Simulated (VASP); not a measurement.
# Li2O (Fm-3m) in VASP: single point with HSE06

Aim: the single point of Li2O with HSE06.

All numbers are computed with VASP 6.6.1; they aren't measurements. Logs are shortened: lines on timing, memory, paths and dates and some standing lists are left out, and cuts for length are marked.

## Step 1: The cell of the first run

The structure is cubic, space group Fm-3m (No. 225). Conventional cell: a = 4.626 Å, b = 4.626 Å, c = 4.626 Å, α = 90.00°, β = 90.00°, γ = 90.00°. Within 2.7 Å of Li (site symmetry -43m) lie 4 O at 2.00 Å and 6 Li at 2.31 Å. Within 2.7 Å of O (site symmetry m-3m) lie 8 Li at 2.00 Å.

## Step 2: Single point, HSE06

File POSCAR:

```
Li2O
1.0
   -4.6262097400      4.6262097400      4.6262097400
    4.6262097400     -4.6262097400      4.6262097400
    4.6262097400      4.6262097400     -4.6262097400
Li O
32 16
Direct
    0.0000000000      0.0000000000      0.2500000000
    0.0000000000      0.2500000000      0.0000000000
    0.0000000000      0.5000000000      0.7500000000
    0.0000000000      0.7500000000      0.5000000000
    0.2500000000      0.0000000000      0.0000000000
    0.2500000000      0.2500000000      0.7500000000
    0.2500000000      0.5000000000      0.5000000000
    0.2500000000      0.7500000000      0.2500000000
    0.5000000000      0.0000000000      0.7500000000
    0.5000000000      0.2500000000      0.5000000000
    0.5000000000      0.5000000000      0.2500000000
    0.5000000000      0.7500000000      0.0000000000
    0.7500000000      0.0000000000      0.5000000000
    0.7500000000      0.2500000000      0.2500000000
    0.7500000000      0.5000000000      0.0000000000
    0.7500000000      0.7500000000      0.7500000000
    0.0000000000      0.0000000000      0.7500000000
    0.0000000000      0.2500000000      0.5000000000
    0.0000000000      0.5000000000      0.2500000000
    0.0000000000      0.7500000000      0.0000000000
    0.2500000000      0.0000000000      0.5000000000
    0.2500000000      0.2500000000      0.2500000000
    0.2500000000      0.5000000000      0.0000000000
    0.2500000000      0.7500000000      0.7500000000
    0.5000000000      0.0000000000      0.2500000000
    0.5000000000      0.2500000000      0.0000000000
    0.5000000000      0.5000000000      0.7500000000
    0.5000000000      0.7500000000      0.5000000000
    0.7500000000      0.0000000000      0.0000000000
    0.7500000000      0.2500000000      0.7500000000
    0.7500000000      0.5000000000      0.5000000000
    0.7500000000      0.7500000000      0.2500000000
    0.0000000000      0.0000000000      0.0000000000
    0.0000000000      0.2500000000      0.7500000000
    0.0000000000      0.5000000000      0.5000000000
    0.0000000000      0.7500000000      0.2500000000
    0.2500000000      0.0000000000      0.7500000000
    0.2500000000      0.2500000000      0.5000000000
    0.2500000000      0.5000000000      0.2500000000
    0.2500000000      0.7500000000      0.0000000000
    0.5000000000      0.0000000000      0.5000000000
    0.5000000000      0.2500000000      0.2500000000
    0.5000000000      0.5000000000      0.0000000000
    0.5000000000      0.7500000000      0.7500000000
    0.7500000000      0.0000000000      0.2500000000
    0.7500000000      0.2500000000      0.0000000000
    0.7500000000      0.5000000000      0.7500000000
    0.7500000000      0.7500000000      0.5000000000
```

File INCAR.step1:

```
  ALGO = Normal
  EDIFF = 1E-5
  ENCUT = 520
  GGA = PE
  ISIF = 2
  ISMEAR = 0
  LASPH = T
  LCHARG = F
  LREAL = Auto
  LUSENCCL = F
  LWAVE = T
  NBANDS = 126
  NELM = 80
  PREC = Accurate
  SIGMA = 0.01
```

File INCAR.step2:

```
  ALGO = Normal
  EDIFF = 1E-6
  ENCUT = 520
  GGA = PE
  HFSCREEN = 0.2079
  ISIF = 2
  ISMEAR = 0
  ISTART = 1
  LASPH = T
  LCHARG = F
  LHFCALC = T
  LREAL = Auto
  LUSENCCL = F
  LWAVE = F
  NBANDS = 126
  NELM = 80
  PREC = Accurate
  PRECFOCK = Fast
  SIGMA = 0.01
```

File KPOINTS:

```
k-points
0
Gamma
  1 1 1
```

Potentials or basis: VASP PAW PBE potentials, release 64 (Li_sv, O).

On the command line:

```console
$ cat potpaw_PBE.64/Li_sv/POTCAR potpaw_PBE.64/O/POTCAR > POTCAR
$ cp INCAR.step1 INCAR
$ mpirun -np 1 vasp_gam > vasp.out
$ cp INCAR.step2 INCAR
$ mpirun -np 1 vasp_gam > vasp.out
```

OUTCAR:

```text
EDIFF = 1E-6
   ENCUT = 520
   GGA = PE
   HFSCREEN = 0.2079
   ISIF = 2
   ISMEAR = 0
   ISTART = 1
   LASPH = T
   LHFCALC = T
   LREAL = Auto
   NELM = 80
   PREC = Accurate
   PRECFOCK = Fast

 ion  position               nearest neighbor table
   1  0.000  0.000  0.250-  33 2.00  36 2.00  38 2.00  45 2.00  29 2.31  32 2.31  18 2.31  20 2.31
                            21 2.31  22 2.31
   2  0.000  0.250  0.000-  33 2.00  34 2.00  39 2.00  46 2.00  29 2.31  30 2.31  17 2.31  19 2.31
                            22 2.31  23 2.31
   3  0.000  0.500  0.750-  34 2.00  35 2.00  40 2.00  47 2.00  30 2.31  31 2.31  18 2.31  20 2.31
                            23 2.31  24 2.31
   4  0.000  0.750  0.500-  35 2.00  36 2.00  37 2.00  48 2.00  31 2.31  32 2.31  17 2.31  19 2.31
                            21 2.31  24 2.31
   5  0.250  0.000  0.000-  33 2.00  37 2.00  40 2.00  42 2.00  25 2.31  26 2.31  17 2.31  20 2.31
                            22 2.31  24 2.31
   6  0.250  0.250  0.750-  34 2.00  37 2.00  38 2.00  43 2.00  26 2.31  27 2.31  17 2.31  18 2.31
                            21 2.31  23 2.31
   7  0.250  0.500  0.500-  35 2.00  38 2.00  39 2.00  44 2.00  27 2.31  28 2.31  18 2.31  19 2.31
                            22 2.31  24 2.31
   8  0.250  0.750  0.250-  36 2.00  39 2.00  40 2.00  41 2.00  25 2.31  28 2.31  19 2.31  20 2.31
                            21 2.31  23 2.31
   9  0.500  0.000  0.750-  37 2.00  41 2.00  44 2.00  46 2.00  29 2.31  30 2.31  21 2.31  24 2.31
[... 75 lines left out ...]
  47  0.750  0.500  0.750-   3 2.00  10 2.00  15 2.00  16 2.00  20 2.00  27 2.00  30 2.00  31 2.00

  48  0.750  0.750  0.500-   4 2.00  11 2.00  13 2.00  16 2.00  17 2.00  28 2.00  31 2.00  32 2.00

  LATTYP: Found a body centered cubic cell.
 ALAT       =     9.2524194800

  Lattice vectors:

 A1 = (  -4.6262097400,   4.6262097400,   4.6262097400)
 A2 = (   4.6262097400,  -4.6262097400,   4.6262097400)
 A3 = (   4.6262097400,   4.6262097400,  -4.6262097400)

Analysis of symmetry for initial positions (statically):
=====================================================================
 Subroutine PRICEL returns following result:

  LATTYP: Found a face centered cubic cell.
 ALAT       =     4.6262097400

  Lattice vectors:

 A1 = (   2.3131048700,  -2.3131048700,   0.0000000000)
 A2 = (   0.0000000000,  -2.3131048700,  -2.3131048700)
 A3 = (   2.3131048700,  -0.0000000000,  -2.3131048700)

  16 primitive cells build up your supercell.

 Routine SETGRP: Setting up the symmetry group for a
 body centered cubic supercell.

 Subroutine GETGRP returns: Found 48 space group operations
 (whereof 48 operations were pure point group operations)
 out of a pool of 48 trial point group operations.

The static configuration has the point symmetry O_h .

Analysis of symmetry for dynamics (positions and initial velocities):
=====================================================================
 Subroutine PRICEL returns following result:

  LATTYP: Found a face centered cubic cell.
 ALAT       =     4.6262097400

  Lattice vectors:

 A1 = (   2.3131048700,  -2.3131048700,   0.0000000000)
 A2 = (   0.0000000000,  -2.3131048700,  -2.3131048700)
 A3 = (   2.3131048700,  -0.0000000000,  -2.3131048700)

  16 primitive cells build up your supercell.

 Routine SETGRP: Setting up the symmetry group for a
 body centered cubic supercell.

 Subroutine GETGRP returns: Found 48 space group operations
 (whereof 48 operations were pure point group operations)
 out of a pool of 48 trial point group operations.

The dynamic configuration has the point symmetry O_h .

 Subroutine INISYM returns: Found 48 space group operations
 (whereof 48 operations are pure point group operations),
 and found    16 'primitive' translations

----------------------------------------------------------------------------------------

                                     Primitive cell

  volume of cell :      24.7523

  direct lattice vectors                    reciprocal lattice vectors
     2.313104870 -2.313104870  0.000000000     0.216159676 -0.216159676  0.216159676
     0.000000000 -2.313104870 -2.313104870    -0.216159676 -0.216159676 -0.216159676
     2.313104870 -0.000000000 -2.313104870     0.216159676  0.216159676 -0.216159676

  length of vectors
     3.271224278  3.271224278  3.271224278     0.374399542  0.374399542  0.374399542

  position of ions in fractional coordinates (direct lattice)
     0.750000000  0.750000000  0.750000000
     0.250000000  0.250000000  0.250000000
     0.000000000  0.000000000  0.000000000

  ion indices of the primitive-cell ions
   primitive index   ion index
                 1           1
                 2          29
                 3          33

----------------------------------------------------------------------------------------

 KPOINTS: k-points

Automatic generation of k-mesh.
 Grid dimensions read from file:
 generate k-points for:    1    1    1

 Generating k-lattice:

  Cartesian coordinates                     Fractional coordinates (reciprocal lattice)
     0.000000000  0.108079838  0.108079838     1.000000000  0.000000000  0.000000000
     0.108079838  0.000000000  0.108079838     0.000000000  1.000000000  0.000000000
     0.108079838  0.108079838  0.000000000     0.000000000  0.000000000  1.000000000

  Length of vectors
     0.152847973  0.152847973  0.152847973

  Shift w.r.t. Gamma in fractional coordinates (k-lattice)
     0.000000000  0.000000000  0.000000000

 Subroutine IBZKPT returns following result:
 ===========================================

 Found      1 irreducible k-points:

 Following reciprocal coordinates:
            Coordinates               Weight
  0.000000  0.000000  0.000000      1.000000
   k-points           NKPTS =      1   k-points in BZ     NKDIM =      1   number of bands    NBANDS=    126
   number of dos      NEDOS =    301   number of ions     NIONS =     48
   total plane-waves  NPLWV = 216000
   dimension x,y,z NGX =    60 NGY =   60 NGZ =   60
   dimension x,y,z NGXF=   120 NGYF=  120 NGZF=  120
   ions per type =              32  16
   NGX,Y,Z   is equivalent  to a cutoff of  12.45, 12.45, 12.45 a.u.
   NGXF,Y,Z  is equivalent  to a cutoff of  24.90, 24.90, 24.90 a.u.
 SYSTEM =  unknown system
   PREC   = accura    normal or accurate (medium, high low for compatibility)
   ISTART =      1    job   : 0-new  1-cont  2-samecut
   ICHARG =      0    charge: 1-file 2-atom 10-const
   ISPIN  =      1    spin polarized calculation?
   LNONCOLLINEAR =      F non collinear calculations
   LSORBIT =      F    spin-orbit coupling
   LASPH  =      T    aspherical Exc in radial PAW
   ENCUT  =  520.0 eV  38.22 Ry    6.18 a.u.  14.90 14.90 14.90*2*pi/ulx,y,z
   NELM   =     80;   NELMIN=  2; NELMDL=  0     # of ELM steps
   EDIFF  = 0.1E-05   stopping-criterion for ELM
   LREAL  =      T    real-space projection
   EDIFFG = 0.1E-04   stopping-criterion for IOM
   NSW    =      0    number of steps for IOM
   IBRION =     -1    ionic relax: 0-MD 1-quasi-New 2-CG
   NFREE  =      0    steps in history (QN), initial steepest desc. (CG)
   ISIF   =      2    stress and relaxation
   ISYM   =      3    0-nonsym 1-usesym 2-fastsym
   POTIM  = 0.5000    time-step for ionic-motion
   TEBEG  =    0.0;   TEEND  =   0.0 temperature during run
   PSTRESS=    0.0 pullay stress
   NELECT =     192.0000    total number of electrons
   NUPDOWN=      -1.0000    fix difference up-down
   EMIN   =  10.00;   EMAX   =-10.00  energy-range for DOS
   EFERMI =   0.00;   METHOD = LEGACY
   ISMEAR =     0;   SIGMA  =   0.01  broadening in eV -4-tet -1-fermi 0-gaus
   EFERMI_NEDOS =   21; number of points for ismear=-14 and -15
   IALGO  =     38    algorithm
   IMIX   =      1    mixing-type and parameters
     AMIX     =   0.40;   BMIX     =  1.00
     AMIX_MAG =   1.60;   BMIX_MAG =  1.00
  volume/ion in A,a.u.               =       8.25        55.68
  Fermi-wavevector in a.u.,A,eV,Ry     =   1.286066  2.430312 22.503570  1.653966
  Thomas-Fermi vector in A             =   2.418163
   LORBIT       =      0    0 simple, 1 ext, 2 COOP (PROOUT), +10 PAW based schemes
   GGA     = PE    functional components
   LHFCALC =     T    Hartree Fock is set to
   PRECFOCK=fast      Normal, Fast or Accurate (Low or Medium for compatibility)
   ENCUT4O =  -1.0   cutoff for four orbital integrals eV
   NKREDX  =     1    reduce k-point grid by
   NKREDY  =     1    reduce k-point grid by
   NKREDZ  =     1    reduce k-point grid by
   AEXX    =    0.2500 exact exchange contribution
   HFSCREEN=    0.2079 screening length (either q_TF or 0.3 A-1)
   HFSCREENC=   0.2079 screening length for correlation (either q_TF or 0.3 A-1)
   ENCUTFOCK=  -1.0 apply spherical cutoff to Coloumb kernel
   IVDW    =     0    specifies the selected vdW correction
   LEPSILON=     F    determine dielectric tensor
   LRPA    =     F    only Hartree local field effects (RPA)
 non-spin polarized calculation
 Gauss-broadening in eV      SIGMA  =   0.01
  energy-cutoff  :      520.00
  volume of cell :      396.04
 maximum number of plane-waves:      5321
 NGX is ok and might be reduce to    60
  NGX = 30; NGY = 30; NGZ = 30

 number of electron     192.0000094 magnetization

 Free energy of the ion-electron system (eV)
  ---------------------------------------------------
  ext. energy  EPLUGINS =         0.00000000
  ---------------------------------------------------
  free energy    TOTEN  =      -267.28579485 eV

  energy without entropy =     -267.28579485  energy(sigma->0) =     -267.28579485

 E-fermi :   0.2296     XC(G=0):  -8.0103

 val. band max:        0.1050025678   @ k =   0.0000   0.0000   0.0000
 cond. band min:       6.7069791677   @ k =   0.0000   0.0000   0.0000
 fundamental gap:      6.6019765999
 Fermi energy:         0.2296293441

 k-point     1 :       0.0000    0.0000    0.0000
  band No.  band energies     occupation
      1     -45.4162      2.00000
      2     -45.2934      2.00000
      3     -45.2934      2.00000
      4     -45.2934      2.00000
      5     -45.2934      2.00000
      6     -45.2934      2.00000
[... 100 lines left out ...]
    107       9.7324      0.00000
    108       9.7324      0.00000
 [bands above 108 left out]

------------------------ aborting loop because EDIFF is reached ----------------------------------------

  FORCE on cell =-STRESS in cart. coord.  units (eV):
  Direction    XX          YY          ZZ          XY          YZ          ZX
  --------------------------------------------------------------------------------------
  -------------------------------------------------------------------------------------
  Total       -8.0511622     -8.0511622     -8.0511622      0.0000000      0.0000000      0.0000000
  in kB      -32.5711588    -32.5711588    -32.5711588      0.0000000      0.0000000      0.0000000
  external PRESSURE =     -32.5711588 kB  Pullay stress =       0.0000000 kB

 VOLUME and BASIS-vectors are now :
 -----------------------------------------------------------------------------
  energy-cutoff  :      520.00
  volume of cell :      396.04
      direct lattice vectors                 reciprocal lattice vectors
    -4.626209740  4.626209740  4.626209740     0.000000000  0.108079838  0.108079838
     4.626209740 -4.626209740  4.626209740     0.108079838  0.000000000  0.108079838
     4.626209740  4.626209740 -4.626209740     0.108079838  0.108079838  0.000000000

 POSITION                                       TOTAL-FORCE (eV/Angst)
 -----------------------------------------------------------------------------------
      1.15655      1.15655     -1.15655         0.000000      0.000000      0.000000
      1.15655     -1.15655      1.15655         0.000000      0.000000      0.000000
      5.78276      1.15655     -1.15655         0.000000      0.000000     -0.000000
      5.78276     -1.15655      1.15655         0.000000      0.000000     -0.000000
     -1.15655      1.15655      1.15655         0.000000      0.000000      0.000000
      3.46966      3.46966     -1.15655        -0.000000      0.000000      0.000000
[... 40 lines left out ...]
      2.31310      4.62621      2.31310         0.000000     -0.000000      0.000000
      2.31310      2.31310      4.62621         0.000000     -0.000000      0.000000
 -----------------------------------------------------------------------------------
    total drift:                               -0.000013     -0.000022     -0.000023

  FREE ENERGIE OF THE ION-ELECTRON SYSTEM (eV)
  ---------------------------------------------------
  free  energy   TOTEN  =      -267.2857948476 eV

  energy  without entropy=     -267.2857948476  energy(sigma->0) =     -267.28579485
```

Run time: 3.2 min. Hardware: 1 × NVIDIA H100 80GB with 1 thread of Intel Xeon Platinum 8481C at 2.70GHz (Sapphire Rapids), shared host; peak memory 1.4 GiB.

Results:

| Item | Value |
| --- | --- |
| Free energy | -267.2858 eV |
| Band gap on the k mesh | 6.60 eV |

Levels at points of the mesh, in eV from the valence-band top:
| k point | band 92 | band 93 | band 94 | band 95 | band 96 | band 97 | band 98 | band 99 | band 100 | band 101 |
| --- | --- | --- | --- | --- | --- | --- | --- | --- | --- | --- |
| (0.00, 0.00, 0.00) | -0.50 | -0.50 | 0.00 | 0.00 | 0.00 | 6.60 | 6.60 | 6.60 | 6.93 | 9.63 |

Caveat: the k points lie up to 0.96 Å⁻¹ apart; the cutoff is under 1.25 times the usual one of these potentials, so pressure, stress and relaxed cells hold a basis-set (Pulay) error; the PAW data sets were made with another functional, which shifts forces and pressure a little; an odd mesh through Γ misses points on the zone boundary, where band edges can lie.
